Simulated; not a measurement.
# ZnCdSeS: from a migration barrier to a jump rate

These are results of DFT PBE, scalar-relativistic, plane waves, PAW, not measurements. Cutoff 420 eV, Γ-centred 4×4×4 k-points, Gaussian smearing of 0.05 eV. No spin polarisation.

In a supercell of 16 sites an atom of Cd jumps into a neighbouring Cd vacancy, a = 4.09 Å from site to site in the perfect crystal, in a neutral cell. The half-way point, relaxed in its symmetry, lies 0.838 eV above the relaxed vacancy. Take it as the barrier; the order of the saddle wasn't checked, and the cell is small.

**Question.** With an assumed attempt frequency of 10¹³ s⁻¹, how often does the jump happen, and how fast does the vacancy diffuse?

**Answer.** Transition-state theory gives Γ = ν exp(−E/k_BT), and one such jump direction contributes Γa²/6 to the vacancy's diffusion coefficient averaged over directions:

| T (K) | E/k_BT | Γ (1/s) | Γa²/6 (cm²/s) |
| --- | --- | --- | --- |
| 300 | 32.4 | 8.2 × 10^-2 | 2.3 × 10^-17 |
| 600 | 16.2 | 9.1 × 10^5 | 2.5 × 10^-10 |
| 1000 | 9.7 | 6.0 × 10^8 | 1.7 × 10^-7 |
| 1500 | 6.5 | 1.5 × 10^10 | 4.2 × 10^-6 |

The rate reaches one jump a second at T = E/(k_B ln 10¹³) = 325 K. The number of equivalent jumps multiplies D if they link up through the crystal; a hop between two sites alone gives no long-range diffusion, which then waits on a higher barrier. In either case the atoms' own diffusion carries the vacancy concentration and a correlation factor besides. Rows above the melting point are formal, and so are rows where E/k_BT falls under about 3, since the theory needs rare jumps.

**Question.** How much does an error of 0.1 eV in the barrier matter?

**Answer.** It multiplies the rate by exp(0.1 eV/k_BT): 48 at 300 K and 3.2 at 1000 K, more than the usual doubt about ν at low temperature.

Cost: 2 runs of about 26 core-minutes in all, on Arm Neoverse V2 (shared hosts).